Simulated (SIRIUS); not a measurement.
# TaRu (Cmmm) in SIRIUS: notebook, part 2 of 2

SIRIUS 7.10.0.

## 4. Single point, PBE

Input file sirius.json:

```json
{
  "control": {
    "processing_unit": "cpu",
    "verbosity": 2,
    "num_bands_to_print": 31,
    "print_forces": true,
    "print_stress": true
  },
  "parameters": {
    "electronic_structure_method": "pseudopotential",
    "xc_functionals": ["XC_GGA_X_PBE", "XC_GGA_C_PBE"],
    "gk_cutoff": 11.5,
    "pw_cutoff": 23.0,
    "ngridk": [7, 7, 5],
    "shiftk": [0, 0, 0],
    "smearing": "fermi_dirac",
    "smearing_width": 0.0018374661,
    "num_bands": 31,
    "num_mag_dims": 0,
    "num_dft_iter": 100,
    "energy_tol": 1e-08,
    "density_tol": 1e-06
  },
  "iterative_solver": {
    "type": "davidson",
    "min_tolerance": 1e-09,
    "tolerance_scale": [0.1, 0.25]
  },
  "mixer": {
    "type": "anderson",
    "beta": 0.7,
    "max_history": 8
  },
  "settings": {
    "tol_ne": 1e-10,
    "pseudo_grid_cutoff": 6.5
  },
  "unit_cell": {
    "lattice_vectors": [
      [3.125837556718, -4.425007259863, 0.0],
      [3.125837556718, 4.425007259863, 0.0],
      [0.0, 0.0, 7.865839484843]
    ],
    "atom_coordinate_units": "lattice",
    "atom_types": ["Ta", "Ru"],
    "atom_files": {
      "Ru": "Ru.json",
      "Ta": "Ta.json"
    },
    "atoms": {
      "Ta": [
        [0.5, 0.5, 0.5]
      ],
      "Ru": [
        [0.0, 0.0, 0.0]
      ]
    }
  }
}
```

Potentials or basis: PseudoDojo 0.4 PBE stringent (scalar relativistic).

Started as:

```bash
$ upf_to_json Ru.upf
$ upf_to_json Ta.upf
$ OMP_NUM_THREADS=1 sirius.scf --input=sirius.json --output=out.json --task=0
```

Output:

```text
[info] SIRIUS version : 7.10.0
[info] number of MPI ranks           : 1
[info] MPI grid                      : 1 1
[info] maximum number of OMP threads : 1
[fft] FFT context for density and potential
[fft] =====================================
[fft]   comm size                             : 1
[fft]   plane wave cutoff                     : 23
[fft]   grid size                             : 45 45 60   total : 121500
[fft]   grid limits                           : -22 22   -22 22   -29 30
[fft]   number of G-vectors within the cutoff : 22300
[fft]   local number of G-vectors             : 22300
[fft]   number of G-shells                    : 6045
[fft] FFT context for coarse grid
[fft] =====================================
[fft]   comm size                             : 1
[fft]   plane wave cutoff                     : 23
[fft]   grid size                             : 45 45 60   total : 121500
[fft]   grid limits                           : -22 22   -22 22   -29 30
[fft]   number of G-vectors within the cutoff : 22300
[fft]   local number of G-vectors             : 22300
[fft]   number of G-shells                    : 6045
[unit cell] lattice vectors
[unit cell]   a1 :       3.1258375567     -4.4250072599      0.0000000000
[unit cell]   a2 :       3.1258375567      4.4250072599      0.0000000000
[unit cell]   a3 :       0.0000000000      0.0000000000      7.8658394848
[unit cell] reciprocal lattice vectors
[unit cell]   b1 :       1.0050402801     -0.7099632767      0.0000000000
[unit cell]   b2 :       1.0050402801      0.7099632767     -0.0000000000
[unit cell]   b3 :      -0.0000000000      0.0000000000      0.7987939900
[unit cell] unit cell volume :       217.59828482 [a.u.^3]
[unit cell] 1/sqrt(omega)    :         0.06779104
[unit cell] MT volume        :         0.00000000 ( 0.00%)
[unit cell] IT volume        :       217.59828482 (100.00%)
[unit cell] number of atom types : 2
[unit cell] type id : 0 symbol : Ta mt_radius :  14.490000 num_atoms : 1
[unit cell] type id : 1 symbol : Ru mt_radius :  15.830000 num_atoms : 1
[unit cell] total number of atoms : 2
[unit cell] number of symmetry classes : 2
[unit cell] number of PAW atoms : 0
[unit cell] atom id  type id  class id             position                      vector_field
[unit cell] ------------------------------------------------------------------------------------------
[unit cell]      0        0        0      0.50000   0.50000   0.50000      0.00000   0.00000   0.00000
[unit cell]      1        1        1      0.00000   0.00000   0.00000      0.00000   0.00000   0.00000
[unit cell] atom id         position (Cartesian, a.u.)
[unit cell] ---------------------------------------------
[unit cell]      0       3.125838    0.000000    3.932920
[... 362 lines left out ...]
[find] hartree contribution           :     116.00386956
[find] xc contribution                :     -69.57257434
[find] ewald contribution             :    -288.05830127
[find] PAW contribution               :       0.00000000
[find] smearing (-TS)                 :      -0.00088854
[find] SCF correction                 :      -0.00000214
[find] Total energy                   :    -425.35695468 (Ha),    -850.71390936 (Ry)
[find] Free energy (E-TS)             :    -425.35784322 (Ha),    -850.71568644 (Ry)
[find] band gap (eV)                  :       0.00000000
[find] Efermi                         :       0.85795433
[ground_state] === stress tensor components [kbar] ===
[ground_state] === stress_kin ===
[ground_state] -216315.053583    0.000000    0.000000
[ground_state]     0.000000-216298.085329    0.000000
[ground_state]     0.000000    0.000000-216020.384587
[ground_state] === stress_har ===
[ground_state] -57377.536836    0.000000    0.000000
[ground_state]     0.000000-53959.190108    0.000000
[ground_state]     0.000000    0.000000-45509.694408
[ground_state] === stress_ewald ===
[ground_state] 123690.609406   -0.000000    0.000000
[ground_state]    -0.000000130588.999382    0.000000
[ground_state]     0.000000    0.000000135198.034219
[ground_state] === stress_vloc ===
[ground_state] 10238.896495    0.000000    0.000000
[ground_state]     0.000000    8.282923    0.000000
[ground_state]     0.000000    0.000000-13480.523052
[ground_state] === stress_xc ===
[ground_state] -25322.656683    0.000000    0.000000
[ground_state]     0.000000-25313.436672    0.000000
[ground_state]     0.000000    0.000000-25325.291740
[ground_state] === stress_core ===
[ground_state] 48363.005871   -0.000000    0.000000
[ground_state]    -0.00000048370.994693    0.000000
[ground_state]     0.000000    0.00000048357.499502
[ground_state] === stress_nonloc ===
[ground_state] 116711.079852   -0.000000    0.000000
[ground_state]    -0.000000116615.787393    0.000000
[ground_state]     0.000000    0.000000116793.175556
[ground_state] === stress_us_nl ===
[ground_state] 116711.079852   -0.000000    0.000000
[ground_state]    -0.000000116615.787393    0.000000
[ground_state]     0.000000    0.000000116793.175556
[ground_state] === stress_total ===
[ground_state]   -11.655478   -0.000000    0.000000
[ground_state]    -0.000000   13.352281    0.000000
[ground_state]     0.000000    0.000000   12.815491
[ground_state] ==== total Forces in Ha/bohr =====
[ground_state] atom:    0, force:       0.0000000      0.0000000      0.0000000
[ground_state] atom:    1, force:       0.0000000      0.0000000      0.0000000
[ground_state] ==== ultrasoft contribution from Qij =====
[ground_state] atom:    0, force:       0.0000000      0.0000000      0.0000000
[ground_state] atom:    1, force:       0.0000000      0.0000000      0.0000000
[ground_state] ==== non-local contribution from Beta-projector =====
[ground_state] atom:    0, force:       0.0000000      0.0000000      0.0000000
[ground_state] atom:    1, force:       0.0000000      0.0000000      0.0000000
[ground_state] ==== contribution from local potential =====
[ground_state] atom:    0, force:       0.0000000      0.0000000      0.0000000
[ground_state] atom:    1, force:       0.0000000      0.0000000      0.0000000
[ground_state] ==== contribution from core density =====
[ground_state] atom:    0, force:       0.0000000      0.0000000      0.0000000
[ground_state] atom:    1, force:       0.0000000      0.0000000      0.0000000
[ground_state] ==== Ewald forces from ions =====
[ground_state] atom:    0, force:       0.0000000      0.0000000      0.0000000
[ground_state] atom:    1, force:       0.0000000      0.0000000      0.0000000
[~DFT_ground_state] local op. applied: 44179
[~DFT_ground_state] evp. work count: 5863.24
[~DFT_ground_state] number of iterative solver steps: 1816
```

Hardware: 1 thread of Arm Neoverse V2, shared host.

What came out:

* Free energy: -11574.5766 eV
* Pressure: -0.5 GPa
* Band gap on the k mesh: none (metal or under the smearing width)

Stress tensor (GPa, compression positive):
```
 1.17  0.00  0.00
 0.00 -1.34  0.00
 0.00  0.00 -1.28
```

The run has no spin-orbit coupling, so splittings on Ta are missing.

## 5. Single point, PBE

sirius.json: that of step 4 with these lines changed.

```diff
@@ -11,4 +11,4 @@
     "xc_functionals": ["XC_GGA_X_PBE", "XC_GGA_C_PBE"],
-    "gk_cutoff": 11.5,
-    "pw_cutoff": 23.0,
+    "gk_cutoff": 9.2,
+    "pw_cutoff": 18.4,
     "ngridk": [7, 7, 5],
```

Potentials or basis: in-house norm-conserving set, PBE (scalar relativistic).

Started as:

```bash
$ upf_to_json Ru.upf
$ upf_to_json Ta.upf
$ OMP_NUM_THREADS=1 sirius.scf --input=sirius.json --output=out.json --task=0
```

It converged, with:

- Free energy: -10817.7782 eV
- Pressure: -0.3 GPa
- Band gap on the k mesh: none (metal or under the smearing width)

Stress tensor (GPa, compression positive):
```
 1.37  0.00  0.00
 0.00 -1.22  0.00
 0.00  0.00 -1.13
```

The run has no spin-orbit coupling, so splittings on Ta are missing.

## 6. Single point, PBE

sirius.json: that of step 5 with these lines changed.

```diff
@@ -4,3 +4,3 @@
     "verbosity": 2,
-    "num_bands_to_print": 31,
+    "num_bands_to_print": 23,
     "print_forces": true,
@@ -11,4 +11,4 @@
     "xc_functionals": ["XC_GGA_X_PBE", "XC_GGA_C_PBE"],
-    "gk_cutoff": 9.2,
-    "pw_cutoff": 18.4,
+    "gk_cutoff": 7.8,
+    "pw_cutoff": 22.1,
     "ngridk": [7, 7, 5],
@@ -17,3 +17,3 @@
     "smearing_width": 0.0018374661,
-    "num_bands": 31,
+    "num_bands": 23,
     "num_mag_dims": 0,
@@ -34,4 +34,3 @@
   "settings": {
-    "tol_ne": 1e-10,
-    "pseudo_grid_cutoff": 6.5
+    "tol_ne": 1e-10
   },
```

Potentials or basis: SSSP 1.3.0 PBE efficiency.

Started as:

```bash
$ upf_to_json Ru_ONCV_PBE-1.0.oncvpsp.upf
$ upf_to_json Ta_pbe_v1.uspp.F.UPF
$ OMP_NUM_THREADS=1 sirius.scf --input=sirius.json --output=out.json --task=0
```

Hardware: 1 thread of Arm Neoverse V2, shared host.

It converged, with:

```yaml
Free_energy: -4495.9403 eV
Pressure: -0.7 GPa
Band_gap_on_the_k_mesh: none (metal or under the smearing width)
```

Stress tensor (GPa, compression positive):
```
 0.99  0.00  0.00
 0.00 -1.34  0.00
 0.00  0.00 -1.83
```

The run has no spin-orbit coupling, so splittings on Ta are missing.

## 7. The runs side by side

| potentials or basis | cutoff (eV) | radial cutoff for the potentials' integrals | gap on the mesh (eV) | pressure (GPa) |
| --- | --- | --- | --- | --- |
| PseudoDojo 0.4.1 PBE standard (scalar relativistic) | 1152 | 6.5 bohr | none | -0.3 |
| SPMS 1.0 PBE (norm-conserving) | 1152 | 6.5 bohr | none | -0.3 |
| PseudoDojo 0.4 PBE stringent (scalar relativistic) | 1799 | 6.5 bohr | none | -0.5 |
| in-house norm-conserving set, PBE (scalar relativistic) | 1152 | 6.5 bohr | none | -0.3 |
| SSSP 1.3.0 PBE efficiency | 828 | - | none | -0.7 |

Alike in all rows: task single point; level PBE; no spin polarisation; cell as given; k mesh 7 × 7 × 5; smearing fermi-dirac 0.05 eV.

Total energies depend on the potentials used, so only differences within one code and one set of settings carry meaning.
